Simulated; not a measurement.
# Al2O3 (R-3): further runs

Runs on Al2O3. Level: PBE. Tasks: relaxation of cell and atoms, single point.

Program: an electronic-structure code. These are calculated values, not measurements. Logs are shortened: lines on timing, memory, paths and dates and some standing lists are left out, and cuts for length are marked.

## Step 1: The crystal as given

Symmetry: R-3, No. 148, trigonal system. The conventional cell has a = 4.798 Å, b = 4.798 Å, c = 13.388 Å, α = 90.00°, β = 90.00°, γ = 120.00°. Around Al (site symmetry 3) lie 6 O at 1.83 to 2.00 Å. Al (site symmetry -3) has 6 O at 1.92 Å as nearest neighbours. Around Al (site symmetry -3) lie 6 O at 1.91 Å. O (site symmetry 1) has 4 Al at 1.83 to 2.00 Å as nearest neighbours.

Measurements of this composition are mostly on another form, of space group No. 167.

## Step 2: Relaxation of cell and atoms, PBE, target pressure 30 GPa, at which the enthalpy is minimised

input.yaml reads:

```yaml
crystal:
  lattice:
    - [2.3988000139, 1.3849478338, 4.4627087]
    - [-2.3988000139, 1.3849478338, 4.4627087]
    - [0.0, -2.7698956675, 4.4627087]
  atoms:
    - { symbol: Al, position: [0.69319815, 0.69319815, 0.69319815] }
    - { symbol: Al, position: [0.30680185, 0.30680185, 0.30680185] }
    - { symbol: Al, position: [0.5, 0.5, 0.5] }
    - { symbol: Al, position: [0.0, 0.0, 0.0] }
    - { symbol: O, position: [0.10797252, 0.39603771, 0.72036147] }
    - { symbol: O, position: [0.27963853, 0.89202748, 0.60396229] }
    - { symbol: O, position: [0.60396229, 0.27963853, 0.89202748] }
    - { symbol: O, position: [0.39603771, 0.72036147, 0.10797252] }
    - { symbol: O, position: [0.72036147, 0.10797252, 0.39603771] }
    - { symbol: O, position: [0.89202748, 0.60396229, 0.27963853] }
hamiltonian:
  xc: pbe
  pseudopotentials: { kind: paw }
kpoints:
  mp_grid: { grid: [5, 5, 5] }
scf:
  occupations: { method: fermi_dirac, width: 0.05 }
output:
  forces: true
  stress: true
  eigenvalues: true
relax:
  f_tol: 0.01
  max_steps: 40
  cell: { stress_tol: 0.05, p_target: 30.0 }
```

Potentials or basis: built-in PAW.

Command:

```console
> dft run input.yaml --threads 4 --pin off --max-ram 11264MiB --backend cpu --events-out ev --progress --plain --runs-dir out
```

What it wrote:

```text
Warning: RAYON_NUM_THREADS=4 ignored (pool sized by the plan → 4); use --threads N
Engine: dft, aarch64-unknown-linux-gnu
Pseudopotentials: kind: paw
Pseudopotential: Al, paw, valence charge 3, recommended cutoff 420 eV (normal), Al.paw
Pseudopotential: O, paw, valence charge 6, recommended cutoff 420 eV (normal), O.paw
Functional definition: PBE
  parameter kappa = 0.804
  parameter beta = 0.06672455060314922
  exchange = pbe_x(kappa = kappa, mu = beta*pi^2/3)
  correlation = pbe_c(beta = beta)
Crystal: 10 atoms, lattice volume = 88.956 Å³
Basis set: ecut = 420 eV, 1725 PW (Γ), exchange–correlation on 72×72×72 points (8 copies of the dense FFT grid, shifted against one another)
Bands: 34, of which v1, the nominal top of the filled ones, is band 24 counted from 1 (23 counted from 0)
Symmetry: 6 space group operations
Space group: R-3 (ITA 148), of the structure as read, at distance tolerance 4.5e-5 Å
k-points: 23 of 125
Non-local potential: Al, projectors of the file, l = 0: 2, l = 1: 2, l = 2: 1
Non-local potential: O, projectors of the file, l = 0: 2, l = 1: 2, l = 2: 1
PAW form: soft (Blöchl's): semilocal exchange-correlation on the pseudo side does not see the compensation charge
PAW one-centre angular grid: Al, 110 points (default); XC on 64 Gauss nodes
PAW one-centre angular grid: O, 110 points (default); XC on 64 Gauss nodes
Initial density: superposition of atomic densities (neutral atoms: chi_scale 0, normalization atom), corrected by the library's trained network
Initial wavefunctions: pseudopotential atomic-orbital guess
Functional: x = pbe(κ = 0.804, μ = 0.2195149727645171), c = pbe(β = 0.06672455060314922)
SCF iter   1: F=—  HF=-5568.889656 eV  |F-HF|=—  |Δ(HF+E_count)|=         —  Δρ=2.19e-3  dr2=2.41e-3  ethr=1.77e-3  ⟨swp⟩=7.4  Hψ=4206  notcnv=0  defer=12
preconditioner: auto → Resta (q_TF=auto, 2.462 Å⁻¹)  ε∞=3.5  [insulator: Δε(μ)=6.064 eV  Ē_g=17.410 eV  σ=0.050 eV  W_gap=1.00  n_scr=20 (ndim 8)  ℏωp=27.3 eV  f_vac=0.004  D(μ)=0.00/eV (n_scr^D=0)  ε∞_Penn≈3.5]
SCF iter   2: F=—  HF=-5568.890547 eV  |F-HF|=—  |Δ(HF+E_count)|=   8.90e-4  Δρ=1.16e-3  dr2=6.60e-4  ethr=5.02e-6  ⟨swp⟩=2.0  Hψ=1502  notcnv=0  defer=47
SCF iter   3: F=—  HF=-5568.891061 eV  |F-HF|=—  |Δ(HF+E_count)|=   5.14e-4  Δρ=2.47e-4  dr2=3.90e-5  ethr=1.38e-6  ⟨swp⟩=2.0  Hψ=1108  notcnv=0  defer=47
SCF iter   4: F=—  HF=-5568.891088 eV  |F-HF|=—  |Δ(HF+E_count)|=   2.70e-5  Δρ=8.10e-5  dr2=4.45e-6  ethr=8.12e-8  ⟨swp⟩=2.0  Hψ=1133  notcnv=0  defer=47
SCF iter   5: F=—  HF=-5568.891090 eV  |F-HF|=—  |Δ(HF+E_count)|=   2.22e-6  Δρ=3.14e-5  dr2=6.46e-7  ethr=9.27e-9  ⟨swp⟩=2.0  Hψ=1120  notcnv=0  defer=47
SCF iter   6: F=-5568.891090 eV  HF=-5568.891090 eV  |F-HF|=4.31e-8  |Δ(HF+E_count)|=   1.56e-8  Δρ=6.20e-6  dr2=2.45e-8  ethr=2.08e-10  ⟨swp⟩=12.2  Hψ=4180  notcnv=0
SCF 1 converged in 6 iterations: F = -5568.891090 eV  dr2 = 2.45e-8
[... 104 lines left out ...]
--- Per-component energies (eV) ---
  E_band       = 79.703457
  E_kinetic    = 1201.399399
  E_local      = -2006.286517  (includes V_loc(G=0)·N_el)
  E_nonlocal   = 328.018811
  E_hartree    = 748.322752
  E_xc         = -618.342385
  E_vxc        = -703.191310  (∫ρ·V_xc dr)
  E_paw        = -2825.100532  (= ΣΔE_a)
  E_vpaw       = -236.897568  (= ΣTr[D̂ρ^β])
  E_aug_tail   = 0.015296  (compensation charges beyond the density's cutoff)
  E_ewald      = -2396.084354
  E_smearing   = -0.000000  (= −TS)
  E_closure    = 0.000000  (closes the sum)
  Σ components = -5568.057529   (vs F -5568.057529, Δ=0.00e0)
--- Forces (eV/Å), atoms counted from 1 ---
  atom   1  Al    -0.00000000     0.00000000     0.00032990
  atom   2  Al     0.00000000    -0.00000000    -0.00032990
  atom   3  Al     0.00000000     0.00000000    -0.00000000
  atom   4  Al     0.00000000    -0.00000000     0.00000000
  atom   5  O      0.00055192    -0.00076501    -0.00016991
  atom   6  O     -0.00038656    -0.00086048     0.00016991
  atom   7  O      0.00093847     0.00009547     0.00016991
  atom   8  O     -0.00093847    -0.00009547    -0.00016991
  atom   9  O      0.00038656     0.00086048    -0.00016991
  atom  10  O     -0.00055192     0.00076501     0.00016991
  max |Σ_I F_I| component: 1.41e-18 eV/Å
--- Stress (GPa, compression-positive) ---
       29.972343       0.000009      -0.000000
       -0.000009      29.972343       0.000000
       -0.000000       0.000000      29.988741
  P = ⅓ Tr σ = 29.9778 GPa (299.778 kbar)
--- Band table (eV; the first three rows and the last of 23) ---
  k-point 0: bands = ["-11.5918", "-8.8872", "-8.5786", "-8.5786", "-8.5028", "-8.5028", "1.1745", "2.5127", "2.6624", "2.6624", "2.9507", "3.2785", "3.2785", "4.9428", "4.9705", "6.6198", "6.6198", "7.1076", "7.1076", "7.3530", "7.3530", "8.1326", "8.1326", "8.2927", "15.1549", "17.6749", "20.1170", "20.5145", "20.7627", "20.7627", "20.8756", "21.3080", "21.3080", "22.3183"]
  k-point 1: bands = ["-11.3730", "-9.0645", "-8.7892", "-8.7535", "-8.4553", "-8.3822", "1.3016", "2.0784", "2.5404", "2.5924", "3.0859", "3.9020", "4.0178", "5.3714", "5.6388", "6.0928", "6.2918", "6.8508", "6.8921", "7.1282", "7.2164", "7.7560", "8.0644", "8.2305", "15.9834", "18.2488", "19.3816", "19.9666", "20.0926", "20.4724", "21.0832", "21.1897", "21.8152", "22.2426"]
  k-point 2: bands = ["-10.7777", "-9.8411", "-8.8984", "-8.7278", "-8.4707", "-8.3838", "1.4616", "1.6690", "2.8847", "2.9891", "3.4934", "4.2712", "5.0326", "5.2170", "5.4053", "5.7266", "6.3008", "6.5390", "6.7612", "6.9747", "7.2064", "7.3671", "7.9149", "8.0163", "17.5022", "18.3067", "18.6855", "19.2090", "19.9853", "20.4333", "20.5616", "20.9423", "21.3661", "21.6723"]
  k-point 22: bands = ["-10.8557", "-9.6906", "-9.0212", "-8.8490", "-8.4066", "-8.3214", "1.8298", "2.3808", "3.0088", "3.1777", "3.9431", "4.0129", "4.4514", "4.9602", "5.4179", "5.5013", "5.9487", "6.2407", "6.6856", "6.8251", "7.0250", "7.1887", "7.6976", "7.9177", "17.6479", "17.9719", "19.4635", "19.8589", "20.4150", "20.7469", "20.7605", "21.4787", "21.6809", "21.8862"]
--- Relaxed structure (8 steps of the walk, 8 accepted, 2 SCFs on fresh bases) ---
  F+E_penalty+E_count = -5568.05752911 eV   max|allowed force component| = 9.385e-4 eV/Å   (the final SCF, on the basis selected at the relaxed cell)
  cell:  # Å, volume = 81.3023 Å³
    - [2.341984419557427, 1.352145335085371, 4.279021275912147]
    - [-2.341984419557427, 1.352145335085371, 4.279021275912147]
    - [6.038307378651066e-20, -2.7042906701227998, 4.279021275927296]
  atoms:
    - { symbol: Al, position: [0.6959511060342254, 0.6959511060342254, 0.6959511060342255] }
    - { symbol: Al, position: [0.30404889396577417, 0.30404889396577417, 0.3040488939657743] }
    - { symbol: Al, position: [0.49999999999999983, 0.49999999999999983, 0.4999999999999999] }
    - { symbol: Al, position: [1.347598082079869e-19, -8.247158504262044e-20, 1.3721052106984296e-19] }
    - { symbol: O, position: [0.10896868820987182, 0.3956145462193791, 0.728226085811924] }
    - { symbol: O, position: [0.271773914188076, 0.8910313117901281, 0.6043854537806209] }
    - { symbol: O, position: [0.6043854537806206, 0.27177391418807556, 0.8910313117901281] }
    - { symbol: O, position: [0.395614546219379, 0.728226085811924, 0.10896868820987177] }
    - { symbol: O, position: [0.7282260858119238, 0.10896868820987171, 0.39561454621937886] }
    - { symbol: O, position: [0.891031311790128, 0.6043854537806206, 0.2717739141880757] }
```

It took 13 s on 4 threads of Arm Neoverse V1, shared host; peak memory 0.42 GiB.

What came out:

```yaml
Free_energy: -5568.0575 eV
Relaxed_volume: 8.13 Å³/atom
Relaxed_cell: a = 5.062 Å, b = 5.062 Å, c = 5.062 Å, α = 55.12°, β = 55.12°, γ = 55.12°
Space_group_after_relaxing_to_0.05_Å: R-3 (No. 148)
Energy_change_on_relaxing_the_enthalpy_is_what_falls: +83.4 meV/atom
Ionic_steps: 10
Pressure_after_relaxing: 30.0 GPa
Band_gap_on_the_k_mesh: 6.86 eV, direct
```

Step by step:
| step | energy change (eV) | largest force (eV/Å) | volume (Å³) |
| --- | --- | --- | --- |
| 1 | 0.0000 | 0.2489 | 88.96 |
| 2 | 0.3456 | 0.3194 | 84.44 |
| 3 | 0.8314 | 0.2223 | 81.21 |
| 4 | 0.7800 | 0.1550 | 81.47 |
| 5 | 0.7787 | 0.0567 | 81.47 |
| 6 | 0.7776 | 0.0066 | 81.47 |
| 7 | 0.7772 | 0.0003 | 81.47 |
| 8 | 0.8017 | 0.0013 | 81.47 |
| 9 | 0.8326 | 0.0010 | 81.30 |
| 10 | 0.8336 | 0.0010 | 81.30 |

Final structure:
```
Al O
1.0
     2.34198    1.35215    4.27902
    -2.34198    1.35215    4.27902
     0.00000   -2.70429    4.27902
Al O
4 6
Direct
  0.69595 0.69595 0.69595
  0.30405 0.30405 0.30405
  0.50000 0.50000 0.50000
  0.00000 0.00000 0.00000
  0.10897 0.39561 0.72823
  0.27177 0.89103 0.60439
  0.60439 0.27177 0.89103
  0.39561 0.72823 0.10897
  0.72823 0.10897 0.39561
  0.89103 0.60439 0.27177
```

Levels at points of the mesh, in eV from the valence-band top:
```csv
k point,band 20,band 21,band 22,band 23,band 24,band 25,band 26,band 27,band 28,band 29
"(0.00, 0.00, 0.00)",-0.94,-0.94,-0.16,-0.16,0.00,6.86,9.38,11.82,12.22,12.47
```

Caveat: odd divisions of the mesh miss points on the zone boundary, where band edges often lie, so the gap on the mesh can be too wide; the plane-wave basis is chosen anew once the cell has moved, so the energies of steps on either side of that aren't comparable; the pressure holds a Pulay correction of +0.9 GPa for the finite cutoff.

## Step 3: Single point, PBE

input.yaml, as its differences from that of step 2:

```diff
@@ -20,5 +20,5 @@
 kpoints:
-  mp_grid: { grid: [5, 5, 5] }
+  mp_grid: { grid: [7, 7, 7] }
 scf:
-  occupations: { method: fermi_dirac, width: 0.05 }
+  occupations: { method: gaussian, width: 0.013 }
 output:
@@ -27,5 +27 @@
   eigenvalues: true
-relax:
-  f_tol: 0.01
-  max_steps: 40
-  cell: { stress_tol: 0.05, p_target: 30.0 }
```

Potentials or basis: built-in PAW.

Command:

```console
> dft run input.yaml --threads 4 --pin off --max-ram 11264MiB --backend cpu --events-out ev --progress --plain --runs-dir out
```

It took 2.5 s on 4 threads of Arm Neoverse V2, shared host; peak memory 0.45 GiB.

It converged, with:

| Quantity | Value |
| --- | --- |
| Free energy | -5568.8912 eV |
| Pressure | 8.0 GPa |
| Largest force | 0.249 eV/Å |
| Band gap on the k mesh | 6.07 eV, indirect (least direct gap 6.09 eV) |

Forces on the atoms (eV/Å):
```
Al   0.000  0.000  0.048
Al   0.000  0.000 -0.048
Al   0.000  0.000  0.000
Al   0.000  0.000  0.000
O    0.021 -0.091  0.231
O   -0.068 -0.064 -0.231
O    0.090 -0.027 -0.231
O   -0.090  0.027  0.231
O    0.068  0.064  0.231
O   -0.021  0.091 -0.231
```

Stress tensor (GPa, compression positive):
```
8.10 0.00 0.00
0.00 8.10 0.00
0.00 0.00 7.86
```

Levels at points of the mesh, in eV from the valence-band top:
```csv
k point,band 20,band 21,band 22,band 23,band 24,band 25,band 26,band 27,band 28,band 29
"(0.00, 0.00, 0.00)",-0.77,-0.77,-0.04,-0.01,-0.01,6.07,9.04,10.92,11.74,11.74
```

Caveat: odd divisions of the mesh miss points on the zone boundary, where band edges often lie, so the gap on the mesh can be too wide; the pressure holds a Pulay correction of +0.8 GPa for the finite cutoff. Expect the measured gap to be larger: semilocal functionals such as PBE lack the derivative discontinuity.

## Step 4: Single point, PBE

input.yaml, as its differences from that of step 3:

```diff
@@ -22,3 +22,3 @@
 scf:
-  occupations: { method: gaussian, width: 0.013 }
+  occupations: { method: gaussian, width: 0.014 }
 output:
```

Command:

```console
> dft run input.yaml --threads 4 --pin off --max-ram 11264MiB --backend cpu --events-out ev --progress --plain --runs-dir out
```

Run time: 2.4 s. Hardware: 4 threads of Arm Neoverse V2, shared host; peak memory 0.45 GiB.

The run converged. Its results:

| Quantity | Value |
| --- | --- |
| Free energy | -5568.8912 eV |
| Pressure | 8.0 GPa |
| Largest force | 0.249 eV/Å |
| Band gap on the k mesh | 6.07 eV, indirect (least direct gap 6.09 eV) |

Forces on the atoms (eV/Å):
```
Al   0.000  0.000  0.048
Al   0.000  0.000 -0.048
Al   0.000  0.000  0.000
Al   0.000  0.000  0.000
O    0.021 -0.091  0.231
O   -0.068 -0.064 -0.231
O    0.090 -0.027 -0.231
O   -0.090  0.027  0.231
O    0.068  0.064  0.231
O   -0.021  0.091 -0.231
```

Stress tensor (GPa, compression positive):
```
8.10 0.00 0.00
0.00 8.10 0.00
0.00 0.00 7.86
```

Levels at points of the mesh, in eV from the valence-band top:
```
           k point  band 22  band 23  band 24  band 25  band 26  band 27
(0.00, 0.00, 0.00)    -0.04    -0.01    -0.01     6.07     9.04    10.92
```

Caveat: odd divisions of the mesh miss points on the zone boundary, where band edges often lie, so the gap on the mesh can be too wide; the pressure holds a Pulay correction of +0.8 GPa for the finite cutoff. A k mesh can miss the band edges.

## Step 5: The runs side by side

```csv
task,cell,k mesh,smearing,target pressure (GPa),gap on the mesh (eV),pressure (GPa),largest force (eV/Å)
relaxation of cell and atoms,relaxed to 30 GPa,5 × 5 × 5,fermi-dirac 0.05 eV,30,6.86,30.0,-
single point,as given,7 × 7 × 7,gaussian 0.013 eV,-,6.07,8.0,0.25
single point,as given,7 × 7 × 7,gaussian 0.014 eV,-,6.07,8.0,0.25
```

Alike in all rows: level PBE; potentials or basis built-in PAW; no spin polarisation; cutoff (eV) 420.

Caveats: odd divisions of the mesh miss points on the zone boundary, where band edges often lie, so the gap on the mesh can be too wide; the plane-wave basis is chosen anew once the cell has moved, so the energies of steps on either side of that aren't comparable (some runs).

Absolute energies hang on the potentials; compare differences alone.
